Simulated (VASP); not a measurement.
# Ti2O in VASP: a series of runs

Runs on Ti2O. Level: PBE. Tasks: single point.

All numbers are computed with VASP 6.6.1; they aren't measurements. Logs are shortened: lines on timing, memory, paths and dates and some standing lists are left out, and cuts for length are marked.

## Step 1: The cell of the first run

The cell holds a slab with vacuum, 6 atoms: a = 2.979 Å, b = 2.979 Å, c = 21.364 Å, α = 90.00°, β = 90.00°, γ = 120.00°.

## Step 2: Single point, PBE (clean slab, lower half held)

INCAR

```
  PREC = Accurate
  ENCUT = 520
  EDIFF = 1E-6
  ISMEAR = 0
  SIGMA = 0.1
  LREAL = False
  LASPH = True
  NELM = 100
  ALGO = Fast
  ISIF = 2
  LWAVE = False
  LCHARG = False
  LDIPOL = True
  IDIPOL = 3
  DIPOL = 0.5 0.5 0.500
  GGA = PE
  NBANDS = 39
```

KPOINTS

```
regular mesh
0
Gamma
  12 12 1
```

POSCAR

```
Ti2O
1.0
    2.9788563680      0.0000000000      0.0000000000
   -1.4894281840      2.5797652889      0.0000000000
    0.0000000000      0.0000000000     21.3639976565
Ti O
4 2
Direct
    0.3333333333      0.6666666667      0.3276540333
    0.6666666667      0.3333333333      0.4474167879
    0.3333333333      0.6666666667      0.5537830774
    0.6666666667      0.3333333333      0.6707266860
    0.0000000000      0.0000000000      0.3875354106
    0.0000000000      0.0000000000      0.6114823534
```

Potentials or basis: VASP PAW PBE potentials, release 64 (Ti_sv, O).

On the command line:

```console
$ cat potpaw_PBE.64/Ti_sv/POTCAR potpaw_PBE.64/O/POTCAR > POTCAR
$ mpirun -np 1 vasp_std > vasp.out
```

OUTCAR:

```text
PREC = Accurate
   ENCUT = 520
   EDIFF = 1E-6
   ISMEAR = 0
   LREAL = False
   LASPH = True
   NELM = 100
   ISIF = 2
   GGA = PE

 ion  position               nearest neighbor table
   1  0.333  0.667  0.328-   5 2.14   5 2.14   5 2.14
   2  0.667  0.333  0.447-   5 2.14   5 2.14   5 2.14   3 2.85   3 2.85   3 2.85
   3  0.333  0.667  0.554-   6 2.12   6 2.12   6 2.12   2 2.85   2 2.85   2 2.85
   4  0.667  0.333  0.671-   6 2.14   6 2.14   6 2.14
   5  0.000  0.000  0.388-   1 2.14   2 2.14   1 2.14   2 2.14   2 2.14   1 2.14
   6  0.000  0.000  0.611-   3 2.12   3 2.12   3 2.12   4 2.14   4 2.14   4 2.14

  LATTYP: Found a hexagonal cell.
 ALAT       =     2.9788563680
 C/A-ratio  =     7.1718790761

  Lattice vectors:

 A1 = (   2.9788563680,   0.0000000000,   0.0000000000)
 A2 = (  -1.4894281840,   2.5797652889,   0.0000000000)
 A3 = (   0.0000000000,   0.0000000000,  21.3639976565)

Analysis of symmetry for initial positions (statically):
=====================================================================
 Subroutine PRICEL returns:
 Original cell was already a primitive cell.

 Routine SETGRP: Setting up the symmetry group for a
 hexagonal supercell.

 Subroutine GETGRP returns: Found  6 space group operations
 (whereof  6 operations were pure point group operations)
 out of a pool of 24 trial point group operations.

The static configuration has the point symmetry C_3v.

Analysis of symmetry for dynamics (positions and initial velocities):
=====================================================================
 Subroutine PRICEL returns:
 Original cell was already a primitive cell.

 Routine SETGRP: Setting up the symmetry group for a
 hexagonal supercell.

 Subroutine GETGRP returns: Found  6 space group operations
 (whereof  6 operations were pure point group operations)
 out of a pool of 24 trial point group operations.

The dynamic configuration has the point symmetry C_3v.

 Subroutine INISYM returns: Found  6 space group operations
 (whereof  6 operations are pure point group operations),
 and found     1 'primitive' translations

----------------------------------------------------------------------------------------

                                     Primitive cell

  volume of cell :     164.1770

[... 98 lines left out ...]
   POTIM  = 0.5000    time-step for ionic-motion
   TEBEG  =    0.0;   TEEND  =   0.0 temperature during run
   PSTRESS=    0.0 pullay stress
   NELECT =      60.0000    total number of electrons
   NUPDOWN=      -1.0000    fix difference up-down
   EMIN   =  10.00;   EMAX   =-10.00  energy-range for DOS
   EFERMI =   0.00;   METHOD = LEGACY
   ISMEAR =     0;   SIGMA  =   0.10  broadening in eV -4-tet -1-fermi 0-gaus
   EFERMI_NEDOS =   21; number of points for ismear=-14 and -15
   IALGO  =     68    algorithm
   IMIX   =      4    mixing-type and parameters
     AMIX     =   0.40;   BMIX     =  1.00
     AMIX_MAG =   1.60;   BMIX_MAG =  1.00
  volume/ion in A,a.u.               =      27.36       184.65
  Fermi-wavevector in a.u.,A,eV,Ry     =   1.170454  2.211838 18.639484  1.369963
  Thomas-Fermi vector in A             =   2.306913
   LORBIT       =      0    0 simple, 1 ext, 2 COOP (PROOUT), +10 PAW based schemes
   GGA     = PE    functional components
   LHFCALC =     F    Hartree Fock is set to
   AEXX    =    0.0000 exact exchange contribution
   IVDW    =     0    specifies the selected vdW correction
   LEPSILON=     F    determine dielectric tensor
   LRPA    =     F    only Hartree local field effects (RPA)
 non-spin polarized calculation
 RMM-DIIS sequential band-by-band and
 Gauss-broadening in eV      SIGMA  =   0.10
  energy-cutoff  :      520.00
  volume of cell :      164.18
 maximum number of plane-waves:      4495
 NGX is ok and might be reduce to    24
   NGX = 11   NGY = 11   NGZ = 79

 dipolmoment           0.000000      0.000000     -0.000014 electrons x Angstroem

 number of electron      60.0000013 magnetization

 dipolmoment           0.000000      0.000000      0.000171 electrons x Angstroem

 Free energy of the ion-electron system (eV)
  ---------------------------------------------------
  ext. energy  EPLUGINS =         0.00000000
  ---------------------------------------------------
  free energy    TOTEN  =       -49.28522793 eV

  energy without entropy =      -49.23744521  energy(sigma->0) =      -49.26133657

 E-fermi :   1.9502     XC(G=0):  -6.4525

 val. band max:        1.9460792673   @ k =   0.3333   0.1667   0.0000
 cond. band min:       1.9623404109   @ k =   0.4167  -0.0000   0.0000
 fundamental gap:      0.0162611436
 Fermi energy:         1.9501966094

 k-point     1 :       0.0000    0.0000    0.0000
  band No.  band energies     occupation
      1     -55.4385      2.00000
      2     -55.4296      2.00000
      3     -55.2508      2.00000
      4     -55.1786      2.00000
      5     -31.9920      2.00000
      6     -31.9424      2.00000
[... 787 lines left out ...]
     38       3.9091      0.00000
     39       4.2672      0.00000

------------------------ aborting loop because EDIFF is reached ----------------------------------------

 vacuum level on the upper side and lower side of the slab       (xc-potential included)        -0.162        -0.171

  FORCE on cell =-STRESS in cart. coord.  units (eV):
  Direction    XX          YY          ZZ          XY          YZ          ZX
  --------------------------------------------------------------------------------------
  -------------------------------------------------------------------------------------
  Total       -1.7819637     -1.7819637     -0.5134894      0.0000000      0.0000000     -0.0000000
  in kB      -17.3899027    -17.3899027     -5.0110618      0.0000000      0.0000000     -0.0000000
  external PRESSURE =     -13.2636224 kB  Pullay stress =       0.0000000 kB

 VOLUME and BASIS-vectors are now :
 -----------------------------------------------------------------------------
  energy-cutoff  :      520.00
  volume of cell :      164.18
      direct lattice vectors                 reciprocal lattice vectors
     2.978856368  0.000000000  0.000000000     0.335699301  0.193816082  0.000000000
    -1.489428184  2.579765289  0.000000000     0.000000000  0.387632163  0.000000000
     0.000000000  0.000000000 21.363997657     0.000000000  0.000000000  0.046807719

 POSITION                                       TOTAL-FORCE (eV/Angst)
 -----------------------------------------------------------------------------------
     -0.00000      1.71984      7.00000        -0.000000      0.000000      0.126589
      1.48943      0.85992      9.55861         0.000000     -0.000000     -0.328886
     -0.00000      1.71984     11.83102        -0.000000     -0.000000     -0.040576
      1.48943      0.85992     14.32940         0.000000      0.000000      0.033780
      0.00000      0.00000      8.27931         0.000000     -0.000000      0.204716
      0.00000      0.00000     13.06371         0.000000     -0.000000      0.004377
 -----------------------------------------------------------------------------------
    total drift:                               -0.000000      0.000000     -0.001256

  FREE ENERGIE OF THE ION-ELECTRON SYSTEM (eV)
  ---------------------------------------------------
  free  energy   TOTEN  =       -49.2852279332 eV

  energy  without entropy=      -49.2374452111  energy(sigma->0) =      -49.26133657

 vacuum level on the upper side and lower side of the slab         6.503         6.494
```

stdout:

```text
POSCAR found type information on POSCAR TiO
 POSCAR found :  2 types and       6 ions
 scaLAPACK will be used
 LDA part: xc-table for (Slater+PW92), standard interpolation
 POSCAR, INCAR and KPOINTS ok, starting setup
 FFT: planning ... GRIDC
 FFT: planning ... GRID_SOFT
 FFT: planning ... GRID
 WAVECAR not read
 entering main loop
WARNING in EDDRMM: call to ZHEGV failed, returncode =   6  3     11
WARNING in EDDRMM: call to ZHEGV failed, returncode =   6  3     17
WARNING in EDDRMM: call to ZHEGV failed, returncode =   8  4     10
WARNING in EDDRMM: call to ZHEGV failed, returncode =   8  4     18
```

It took 5.6 min on 1 thread of AMD EPYC 9R45 (Zen 5), shared host; peak memory 0.3 GiB.

Results:

| Quantity | Value |
| --- | --- |
| Free energy | -49.2852 eV |
| Largest force | 0.329 eV/Å |
| Band gap on the k mesh | none (metal or under the smearing width) |

Forces on the atoms (eV/Å):
```
Ti   0.000  0.000  0.127
Ti   0.000  0.000 -0.329
Ti   0.000  0.000 -0.041
Ti   0.000  0.000  0.034
O    0.000  0.000  0.205
O    0.000  0.000  0.004
```

Caveat: semilocal functionals often make such compounds metallic where correlation or magnetic order opens a gap, which also shifts bond lengths.

## Step 3: Single point, PBE (the clean substrate in the cell of the map)

INCAR

```
PREC = Accurate
ENCUT = 520
EDIFF = 1E-6
ISMEAR = 0
SIGMA = 0.1
LREAL = F
LASPH = T
NELM = 100
ALGO = Normal
ISIF = 2
LWAVE = F
LCHARG = F
LDIPOL = T
IDIPOL = 3
DIPOL = 0.5 0.5 0.336
GGA = PE
NBANDS = 39
```

KPOINTS

```
Automatic mesh
0
Gamma
  9 9 1
```

POSCAR

```
Ti2O
1.0
    2.9788563680      0.0000000000      0.0000000000
   -1.4894281840      2.5797652889      0.0000000000
    0.0000000000      0.0000000000     22.8294033481
Ti O
4 2
Direct
    0.3333333333      0.6666666667      0.1752126387
    0.6666666667      0.3333333333      0.2872878940
    0.3333333333      0.6666666667      0.3868265952
    0.6666666667      0.3333333333      0.4962636638
    0.0000000000      0.0000000000      0.2312502663
    0.0000000000      0.0000000000      0.4408221894
```

Potentials or basis: VASP PAW PBE potentials, release 64 (Ti_sv, O).

On the command line:

```console
$ cat potpaw_PBE.64/Ti_sv/POTCAR potpaw_PBE.64/O/POTCAR > POTCAR
$ mpirun -np 1 vasp_std > vasp.out
```

OUTCAR:

```text
PREC = Accurate
   ENCUT = 520
   EDIFF = 1E-6
   ISMEAR = 0
   LREAL = F
   LASPH = T
   NELM = 100
   ISIF = 2
   GGA = PE

 ion  position               nearest neighbor table
   1  0.333  0.667  0.175-   5 2.14   5 2.14   5 2.14
   2  0.667  0.333  0.287-   5 2.14   5 2.14   5 2.14   3 2.85   3 2.85   3 2.85
   3  0.333  0.667  0.387-   6 2.12   6 2.12   6 2.12   2 2.85   2 2.85   2 2.85
   4  0.667  0.333  0.496-   6 2.14   6 2.14   6 2.14
   5  0.000  0.000  0.231-   1 2.14   1 2.14   1 2.14   2 2.14   2 2.14   2 2.14
   6  0.000  0.000  0.441-   3 2.12   3 2.12   3 2.12   4 2.14   4 2.14   4 2.14

  LATTYP: Found a hexagonal cell.
 ALAT       =     2.9788563680
 C/A-ratio  =     7.6638147422

  Lattice vectors:

 A1 = (   2.9788563680,   0.0000000000,   0.0000000000)
 A2 = (  -1.4894281840,   2.5797652889,   0.0000000000)
 A3 = (   0.0000000000,   0.0000000000,  22.8294033481)

Analysis of symmetry for initial positions (statically):
=====================================================================
 Subroutine PRICEL returns:
 Original cell was already a primitive cell.

 Routine SETGRP: Setting up the symmetry group for a
 hexagonal supercell.

 Subroutine GETGRP returns: Found  6 space group operations
 (whereof  6 operations were pure point group operations)
 out of a pool of 24 trial point group operations.

The static configuration has the point symmetry C_3v.

Analysis of symmetry for dynamics (positions and initial velocities):
=====================================================================
 Subroutine PRICEL returns:
 Original cell was already a primitive cell.

 Routine SETGRP: Setting up the symmetry group for a
 hexagonal supercell.

 Subroutine GETGRP returns: Found  6 space group operations
 (whereof  6 operations were pure point group operations)
 out of a pool of 24 trial point group operations.

[... 123 lines left out ...]
   IVDW    =     0    specifies the selected vdW correction
   LEPSILON=     F    determine dielectric tensor
   LRPA    =     F    only Hartree local field effects (RPA)
 non-spin polarized calculation
 Gauss-broadening in eV      SIGMA  =   0.10
  energy-cutoff  :      520.00
  volume of cell :      175.44
 maximum number of plane-waves:      4789
 NGX is ok and might be reduce to    24
   NGX = 11   NGY = 11   NGZ = 85

 dipolmoment           0.000000      0.000000      0.000001 electrons x Angstroem

 number of electron      60.0000013 magnetization

 dipolmoment           0.000000      0.000000     -0.000070 electrons x Angstroem

 Free energy of the ion-electron system (eV)
  ---------------------------------------------------
  ext. energy  EPLUGINS =         0.00000000
  ---------------------------------------------------
  free energy    TOTEN  =       -49.28236190 eV

  energy without entropy =      -49.23108449  energy(sigma->0) =      -49.25672319

 E-fermi :   1.5193     XC(G=0):  -6.0511

 val. band max:        1.4642324040   @ k =   0.3333   0.2222   0.0000
 cond. band min:       1.5209844510   @ k =   0.3333   0.1111   0.0000
 fundamental gap:      0.0567520470
 Fermi energy:         1.5193191167

 k-point     1 :       0.0000    0.0000    0.0000
  band No.  band energies     occupation
      1     -55.8731      2.00000
      2     -55.8653      2.00000
      3     -55.6902      2.00000
      4     -55.6180      2.00000
      5     -32.4275      2.00000
      6     -32.3758      2.00000
[... 493 lines left out ...]
     38       3.4655      0.00000
     39       3.8294      0.00000

------------------------ aborting loop because EDIFF is reached ----------------------------------------

 vacuum level on the upper side and lower side of the slab       (xc-potential included)        -0.184        -0.180

  FORCE on cell =-STRESS in cart. coord.  units (eV):
  Direction    XX          YY          ZZ          XY          YZ          ZX
  --------------------------------------------------------------------------------------
  -------------------------------------------------------------------------------------
  Total       -1.8276701     -1.8276701     -0.5092609      0.0000000      0.0000000     -0.0000000
  in kB      -16.6910656    -16.6910656     -4.6507884      0.0000000      0.0000000     -0.0000000
  external PRESSURE =     -12.6776398 kB  Pullay stress =       0.0000000 kB

 VOLUME and BASIS-vectors are now :
 -----------------------------------------------------------------------------
  energy-cutoff  :      520.00
  volume of cell :      175.44
      direct lattice vectors                 reciprocal lattice vectors
     2.978856368  0.000000000  0.000000000     0.335699301  0.193816082  0.000000000
    -1.489428184  2.579765289  0.000000000     0.000000000  0.387632163  0.000000000
     0.000000000  0.000000000 22.829403348     0.000000000  0.000000000  0.043803160

 POSITION                                       TOTAL-FORCE (eV/Angst)
 -----------------------------------------------------------------------------------
     -0.00000      1.71984      4.00000        -0.000000     -0.000000      0.120465
      1.48943      0.85992      6.55861        -0.000000      0.000000     -0.316549
     -0.00000      1.71984      8.83102         0.000000     -0.000000     -0.055022
      1.48943      0.85992     11.32940        -0.000000     -0.000000      0.040472
      0.00000      0.00000      5.27931         0.000000     -0.000000      0.196472
      0.00000      0.00000     10.06371         0.000000      0.000000      0.014162
 -----------------------------------------------------------------------------------
    total drift:                                0.000000      0.000000     -0.000625

  FREE ENERGIE OF THE ION-ELECTRON SYSTEM (eV)
  ---------------------------------------------------
  free  energy   TOTEN  =       -49.2823618977 eV

  energy  without entropy=      -49.2310844879  energy(sigma->0) =      -49.25672319

 vacuum level on the upper side and lower side of the slab         6.099         6.105
```

OSZICAR:

```text
N       E                     dE             d eps       ncg     rms          rms(c)
DAV:   1     0.852665570933E+03    0.85267E+03   -0.32079E+04  1016   0.163E+03
DAV:   2     0.783095575907E+02   -0.77436E+03   -0.75183E+03  1015   0.518E+02
DAV:   3    -0.433824912238E+02   -0.12169E+03   -0.11998E+03  1474   0.186E+02
DAV:   4    -0.572191731675E+02   -0.13837E+02   -0.13655E+02  1424   0.557E+01
[... 24 lines left out ...]
DAV:  29    -0.492823453728E+02   -0.11174E-04   -0.16951E-06   713   0.525E-03    0.548E-03
DAV:  30    -0.492823544630E+02   -0.90902E-05   -0.22212E-06   611   0.614E-03    0.829E-04
DAV:  31    -0.492823593335E+02   -0.48704E-05   -0.23331E-07   619   0.258E-03    0.467E-04
DAV:  32    -0.492823615677E+02   -0.22343E-05   -0.18791E-07   560   0.229E-03    0.113E-03
DAV:  33    -0.492823618977E+02   -0.33000E-06   -0.66208E-08   545   0.156E-03
   1 F= -.49282362E+02 E0= -.49256723E+02  d E =-.512774E-01
```

Run time: 2.3 min. Hardware: 1 thread of AMD EPYC 9R45 (Zen 5), shared host; peak memory 0.3 GiB.

Results:

```yaml
Free_energy: -49.2824 eV
Largest_force: 0.317 eV/Å
Band_gap_on_the_k_mesh: none (metal or under the smearing width)
```

Forces on the atoms (eV/Å):
```
Ti   0.000  0.000  0.120
Ti   0.000  0.000 -0.317
Ti   0.000  0.000 -0.055
Ti   0.000  0.000  0.040
O    0.000  0.000  0.196
O    0.000  0.000  0.014
```

Caveat: semilocal functionals often make such compounds metallic where correlation or magnetic order opens a gap, which also shifts bond lengths.
